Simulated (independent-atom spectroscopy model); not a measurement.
# Neutron scattering length density of MgRh₂O₄

Material: MgRh₂O₄, density 6.296 g/cm³ (from a cell in the Crystallography Open Database). Computed from tabulated neutron scattering lengths and cross sections; absorption goes as the wavelength, and magnetic scattering is left out. The compound holds a resonant absorber, so the scattering length and the 1/v rule are uncertain.

Input settings:

```yaml
task: "neutron"
elements: ["Mg", "Rh", "O"]
counts: [1, 2, 4]
density: 6.296   # g/cm^3
wavelength: 2.5   # A
hydrogen: "none present"
```

Wavelength 2.5 Å.

- Scattering length density: 5.21 × 10⁻⁶ Å⁻²
- Absorption coefficient: 5.19 cm⁻¹
- Incoherent coefficient: 0.00877 cm⁻¹
- N × coherent cross section (no crystal structure): 0.377 cm⁻¹
- 1/e length, absorption and incoherent: 1.92 mm
- X-ray scattering length density at Cu Kα (rₑNΣf₁, Henke): 48.9 × 10⁻⁶ Å⁻²
